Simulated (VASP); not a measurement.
# HfS2 (P-3m1) in VASP: settings compared

Aim: see how the results for HfS2 move with the level of theory and the settings. Levels: LDA, PBE. Tasks: phonons, Born charges and dielectric tensor.

Everything below comes from runs of VASP 6.6.1. Logs are shortened: lines on timing, memory, paths and dates and some standing lists are left out, and cuts for length are marked.

### 1 Starting point

Symmetry: P-3m1, No. 164, trigonal system. The conventional cell has a = 3.640 Å, b = 3.640 Å, c = 6.056 Å, α = 90.00°, β = 90.00°, γ = 120.00°. Hf (site symmetry -3m) is surrounded by 6 S at 2.54 Å. S (site symmetry 3m) is surrounded by 3 Hf at 2.54 Å.

The cell is a database's computed one.

### 2 Phonons, LDA

The input, POSCAR:

```
HfS2
1.0
    3.6396641800      0.0000000000      0.0000000000
   -1.8198320900      3.1520416411      0.0000000000
    0.0000000000      0.0000000000      6.0555624700
Hf S
1 2
Direct
    0.0000000000      0.0000000000      0.0000000000
    0.3333333333      0.6666666667      0.2360479500
    0.6666666667      0.3333333333      0.7639520500
```

The input, INCAR.step1:

```
SYSTEM = HfS2
PREC     = Accurate       ! precision mode
ENCUT    = 600            ! plane-wave cutoff, eV
EDIFF    = 1E-8           ! SCF threshold, eV
ISMEAR   = -1             ! smearing method
SIGMA    = 0.05           ! smearing width, eV
LREAL    = .FALSE.        ! projectors in reciprocal space
LASPH    = .TRUE.         ! aspherical terms in the spheres
NELM     = 60             ! most SCF steps
ALGO     = Normal         ! electronic algorithm
ISIF     = 3              ! what is computed and relaxed
LWAVE    = .FALSE.        ! write WAVECAR
LCHARG   = .FALSE.        ! write CHGCAR
IBRION   = 2              ! ionic algorithm
NSW      = 40             ! ionic steps
EDIFFG   = -0.002         ! ionic threshold
```

The input, INCAR.step2:

```
SYSTEM = HfS2
PREC     = Accurate       ! precision mode
ENCUT    = 600            ! plane-wave cutoff, eV
EDIFF    = 1E-8           ! SCF threshold, eV
ISMEAR   = -1             ! smearing method
SIGMA    = 0.05           ! smearing width, eV
LREAL    = .FALSE.        ! projectors in reciprocal space
LASPH    = .TRUE.         ! aspherical terms in the spheres
NELM     = 60             ! most SCF steps
ALGO     = Normal         ! electronic algorithm
ISIF     = 2              ! what is computed and relaxed
LWAVE    = .FALSE.        ! write WAVECAR
LCHARG   = .FALSE.        ! write CHGCAR
IBRION   = 6              ! ionic algorithm
NFREE    = 2            
POTIM    = 0.015          ! step
NSW      = 1              ! ionic steps
```

The input, KPOINTS:

```
Automatic mesh
0
G
  6 6 4
  0 0 0
```

Potentials or basis: VASP PAW LDA potentials, release 64 (Hf_pv, S).

Command:

```sh
cat potpaw_LDA.64/Hf_pv/POTCAR potpaw_LDA.64/S/POTCAR > POTCAR
cp INCAR.step1 INCAR
mpirun -np 1 vasp_std > vasp.out
cp CONTCAR POSCAR
cp INCAR.step2 INCAR
mpirun -np 1 vasp_std > vasp.out
```

OUTCAR:

```text
SYSTEM = HfS2
   PREC = Accurate
   ENCUT = 600
   EDIFF = 1E-8
   ISMEAR = -1
   LREAL = .FALSE.
   LASPH = .TRUE.
   NELM = 60
   ISIF = 2
   IBRION = 6
   NFREE = 2
   POTIM = 0.015
   NSW = 1

 ion  position               nearest neighbor table
   1  0.000  0.000  0.000-   2 2.51   3 2.51   2 2.51   3 2.51   3 2.51   2 2.51
   2  0.333  0.667  0.254-   1 2.51   1 2.51   1 2.51
   3  0.667  0.333  0.746-   1 2.51   1 2.51   1 2.51

  LATTYP: Found a hexagonal cell.
 ALAT       =     3.5600334980
 C/A-ratio  =     1.5934641934

  Lattice vectors:

 A1 = (   3.5600334980,   0.0000000000,   0.0000000000)
 A2 = (  -1.7800167490,   3.0830794476,  -0.0000000000)
 A3 = (   0.0000000000,   0.0000000000,   5.6727859063)

Analysis of symmetry for initial positions (statically):
=====================================================================
 Subroutine PRICEL returns:
 Original cell was already a primitive cell.

 Routine SETGRP: Setting up the symmetry group for a
 hexagonal supercell.

 Subroutine GETGRP returns: Found 12 space group operations
 (whereof 12 operations were pure point group operations)
 out of a pool of 24 trial point group operations.

The static configuration has the point symmetry D_3d.

Analysis of symmetry for dynamics (positions and initial velocities):
=====================================================================
 Subroutine PRICEL returns:
 Original cell was already a primitive cell.

 Routine SETGRP: Setting up the symmetry group for a
 hexagonal supercell.

 Subroutine GETGRP returns: Found 12 space group operations
 (whereof 12 operations were pure point group operations)
 out of a pool of 24 trial point group operations.

The dynamic configuration has the point symmetry D_3d.

 Subroutine INISYM returns: Found 12 space group operations
 (whereof 12 operations are pure point group operations),
 and found     1 'primitive' translations

----------------------------------------------------------------------------------------

                                     Primitive cell

  volume of cell :      62.2637

  direct lattice vectors                    reciprocal lattice vectors
     3.560033498  0.000000000  0.000000000     0.280896233  0.162175516  0.000000000
    -1.780016749  3.083079448 -0.000000000     0.000000000  0.324351032  0.000000000
     0.000000000  0.000000000  5.672785906     0.000000000  0.000000000  0.176280229

  length of vectors
     3.560033498  3.560033498  5.672785906     0.324351032  0.324351032  0.176280229

  position of ions in fractional coordinates (direct lattice)
     0.000000000  0.000000000  0.000000000
     0.333333333  0.666666667  0.253907693
     0.666666667  0.333333333  0.746092307

  ion indices of the primitive-cell ions
   primitive index   ion index
                 1           1
                 2           2
                 3           3

----------------------------------------------------------------------------------------

 KPOINTS: Automatic mesh

Automatic generation of k-mesh.
 Grid dimensions read from file:
 generate k-points for:    6    6    4

 Generating k-lattice:

  Cartesian coordinates                     Fractional coordinates (reciprocal lattice)
     0.046816039  0.027029253  0.000000000     0.166666667  0.000000000  0.000000000
     0.000000000  0.054058505  0.000000000     0.000000000  0.166666667  0.000000000
     0.000000000  0.000000000  0.044070057     0.000000000 -0.000000000  0.250000000

  Length of vectors
     0.054058505  0.054058505  0.044070057

  Shift w.r.t. Gamma in fractional coordinates (k-lattice)
     0.000000000  0.000000000  0.000000000

 Subroutine IBZKPT returns following result:
[... 38 lines left out ...]
 SYSTEM =  HfS2
   PREC   = accura    normal or accurate (medium, high low for compatibility)
   ISTART =      0    job   : 0-new  1-cont  2-samecut
   ICHARG =      2    charge: 1-file 2-atom 10-const
   ISPIN  =      1    spin polarized calculation?
   LNONCOLLINEAR =      F non collinear calculations
   LSORBIT =      F    spin-orbit coupling
   LASPH  =      T    aspherical Exc in radial PAW
   ENCUT  =  600.0 eV  44.10 Ry    6.64 a.u.   7.11  7.11 11.33*2*pi/ulx,y,z
   NELM   =     60;   NELMIN=  2; NELMDL=  0     # of ELM steps
   EDIFF  = 0.1E-07   stopping-criterion for ELM
   LREAL  =      F    real-space projection
   EDIFFG = 0.1E-06   stopping-criterion for IOM
   NSW    =     73    number of steps for IOM
   IBRION =      6    ionic relax: 0-MD 1-quasi-New 2-CG
   NFREE  =      2    steps in history (QN), initial steepest desc. (CG)
   ISIF   =      2    stress and relaxation
   ISYM   =      2    0-nonsym 1-usesym 2-fastsym
   POTIM  = 0.0150    time-step for ionic-motion
   TEBEG  =    0.0;   TEEND  =   0.0 temperature during run
   PSTRESS=    0.0 pullay stress
   NELECT =      22.0000    total number of electrons
   NUPDOWN=      -1.0000    fix difference up-down
   EMIN   =  10.00;   EMAX   =-10.00  energy-range for DOS
   EFERMI =   0.00;   METHOD = LEGACY
   ISMEAR =    -1;   SIGMA  =   0.05  broadening in eV -4-tet -1-fermi 0-gaus
   EFERMI_NEDOS =   21; number of points for ismear=-14 and -15
   IALGO  =     38    algorithm
   IMIX   =      4    mixing-type and parameters
     AMIX     =   0.40;   BMIX     =  1.00
     AMIX_MAG =   1.60;   BMIX_MAG =  1.00
  volume/ion in A,a.u.               =      20.75       140.06
  Fermi-wavevector in a.u.,A,eV,Ry     =   1.157366  2.187104 18.224945  1.339496
  Thomas-Fermi vector in A             =   2.293978
   LORBIT       =      0    0 simple, 1 ext, 2 COOP (PROOUT), +10 PAW based schemes
   GGA     = CA    functional components
   LHFCALC =     F    Hartree Fock is set to
   AEXX    =    0.0000 exact exchange contribution
   IVDW    =     0    specifies the selected vdW correction
   LEPSILON=     F    determine dielectric tensor
   LRPA    =     F    only Hartree local field effects (RPA)
 finite differences with symmetry
 non-spin polarized calculation
  energy-cutoff  :      600.00
  volume of cell :       62.26
 maximum number of plane-waves:      2106
   NGX = 15   NGY = 15   NGZ = 23

--------------------------------------- Ionic step        1  -------------------------------------------

 number of electron      22.0000000 magnetization

 Free energy of the ion-electron system (eV)
  ---------------------------------------------------
  ext. energy  EPLUGINS =         0.00000000
  ---------------------------------------------------
  free energy    TOTEN  =       -24.86380263 eV

  energy without entropy =      -24.86375519  energy(sigma->0) =      -24.86377891

------------------------ aborting loop because EDIFF is reached ----------------------------------------

  FORCE on cell =-STRESS in cart. coord.  units (eV):
  Direction    XX          YY          ZZ          XY          YZ          ZX
  --------------------------------------------------------------------------------------
  -------------------------------------------------------------------------------------
  Total        0.0008205      0.0008205     -0.0000565      0.0000000      0.0000000      0.0000000
  in kB        0.0211127      0.0211127     -0.0014546      0.0000000      0.0000000      0.0000000
  external PRESSURE =       0.0135903 kB  Pullay stress =       0.0000000 kB
[... 283 lines left out ...]
--------------------------------------- Ionic step        9  -------------------------------------------

 number of electron      22.0000000 magnetization

 Free energy of the ion-electron system (eV)
  ---------------------------------------------------
  ext. energy  EPLUGINS =         0.00000000
  ---------------------------------------------------
  free energy    TOTEN  =       -24.86260551 eV

  energy without entropy =      -24.86256716  energy(sigma->0) =      -24.86258633

 E-fermi :   4.3220     XC(G=0): -10.3527

 val. band max:        4.0291416449   @ k =   0.0000   0.0000   0.0000
 cond. band min:       4.6668159249   @ k =   0.5000  -0.0000   0.5000
 fundamental gap:      0.6376742800
 Fermi energy:         4.3220436262

 k-point     1 :       0.0000    0.0000    0.0000
  band No.  band energies     occupation
      1     -26.6170      2.00000
      2     -26.4838      2.00000
      3     -26.4838      2.00000
      4      -9.5173      2.00000
      5      -7.4944      2.00000
      6      -1.3619      2.00000
      7       0.9371      2.00000
      8       0.9371      2.00000
      9       3.8552      1.99982
     10       3.8552      1.99982
     11       4.0291      1.99430
     12       5.7033      0.00000
     13       5.7033      0.00000
     14       6.2965      0.00000
[... 443 lines left out ...]
  FREE ENERGIE OF THE ION-ELECTRON SYSTEM (eV)
  ---------------------------------------------------
  free  energy   TOTEN  =       -24.8626055072 eV

  energy  without entropy=      -24.8625671624  energy(sigma->0) =      -24.86258633

 INTERNAL STRAIN TENSORS FROM DISPLACED ATOMS
 ============================================

 INTERNAL STRAIN TENSOR FOR ION    1 for displacements in x,y,z  (eV/Angst):
          X           Y           Z          XY          YZ          ZX
  --------------------------------------------------------------------------------
  x     0.00000     0.00000     0.00000     0.00000     0.00000     0.00000
  y     0.00000     0.00000     0.00000     0.00000     0.00000     0.00000
  z     0.00000     0.00000     0.00000     0.00000     0.00000     0.00000

 INTERNAL STRAIN TENSOR FOR ION    3 for displacements in x,y,z  (eV/Angst):
          X           Y           Z          XY          YZ          ZX
  --------------------------------------------------------------------------------
  x     0.00000     0.00000     0.00000    -4.14234    -0.00000    11.41716
  y    -4.14234     4.14234    -0.00000     0.00000    11.41716     0.00000
  z    10.61958    10.61958    16.84145     0.00000    -0.00000     0.00000

 Eigenvectors and eigenvalues of the dynamical matrix
 ----------------------------------------------------

   1 f  =    9.998425 THz    62.821960 2PiTHz  333.511575 cm-1    41.350147 meV
             X         Y         Z           dx          dy          dz
      0.000000  0.000000  0.000000    -0.000000    0.000000   -0.000000
     -0.000000  2.055386  1.440364    -0.000000    0.000000   -0.707107
      1.780017  1.027693  4.232422     0.000000   -0.000000    0.707107
[... 43 lines left out ...]
   9 f/i=    0.005314 THz     0.033388 2PiTHz    0.177253 cm-1     0.021977 meV
             X         Y         Z           dx          dy          dz
      0.000000  0.000000  0.000000    -0.320611   -0.794855   -0.000000
     -0.000000  2.055386  1.440364    -0.136271   -0.337842   -0.000000
      1.780017  1.027693  4.232422    -0.136271   -0.337842   -0.000000

 ELASTIC MODULI CONTR FROM IONIC RELAXATION (kBar)
 Direction    XX          YY          ZZ          XY          YZ          ZX
 --------------------------------------------------------------------------------
 XX        -549.5862   -335.4148   -701.7556     -0.0000    295.1506      0.0000
 YY        -335.4148   -549.5862   -701.7556      0.0000   -295.1506     -0.0000
 ZZ        -701.7556   -701.7556  -1112.9046     -0.0000      0.0000      0.0000
 XY          -0.0000      0.0000     -0.0000   -107.0857      0.0000    295.1506
 YZ         295.1506   -295.1506      0.0000      0.0000   -813.4967     -0.0000
 ZX           0.0000     -0.0000      0.0000    295.1506     -0.0000   -813.4968
 --------------------------------------------------------------------------------
```

Run time: 7.3 min. Hardware: 1 thread of Intel Xeon Platinum 8559C (Emerald Rapids), shared host; peak memory 0.29 GiB.

What came out:

* Relaxed volume: 20.75 Å³/atom
* Relaxed cell: a = 3.560 Å, b = 3.560 Å, c = 5.673 Å, α = 90.00°, β = 90.00°, γ = 120.00°
* Space group after relaxing (to 0.05 Å): P-3m1 (No. 164)
* Highest phonon frequency at Γ, LO-TO splitting left out: 334 cm⁻¹

The path:
```csv
step,energy change (eV),largest force (eV/Å),pressure (GPa),volume (Å³)
1,0.0000,0.2599,-4.14,69.47
2,0.0303,1.0393,6.21,63.62
3,-0.0375,0.2565,-0.17,66.89
4,-0.0375,0.2676,-0.08,66.84
5,-0.0431,0.1863,-0.10,66.45
6,-0.0461,0.0619,-0.12,65.88
7,-0.0502,0.0523,-0.17,65.45
8,-0.0606,0.0246,-0.25,64.18
9,-0.0660,0.0456,-0.04,61.62
10,-0.0673,0.0040,-0.14,62.60
11,-0.0675,0.0118,-0.12,62.38
12,-0.0675,0.0144,-0.11,62.31
13,-0.0666,0.0827,0.71,61.88
14,-0.0675,0.0012,0.00,62.25
15,-0.0675,0.0009,0.00,62.25
16,-0.0675,0.0007,0.00,62.25
17,-0.0675,0.0028,0.00,62.26
18,-0.0675,0.0025,0.00,62.25
19,-0.0675,0.0023,0.00,62.25
20,-0.0675,0.0011,0.01,62.26
```

Final structure:
```
Hf S
1.0
     3.56003    0.00000    0.00000
    -1.78002    3.08308    0.00000
     0.00000    0.00000    5.67279
Hf S
1 2
Direct
  0.00000 0.00000 0.00000
  0.33333 0.66667 0.25391
  0.66667 0.33333 0.74609
```

Phonon frequencies in cm⁻¹ (negative: imaginary):
```
              q point                    frequencies
(0.000, 0.000, 0.000)  0 0 0 144 144 264 264 307 334
```

[end of part 1 of 4]
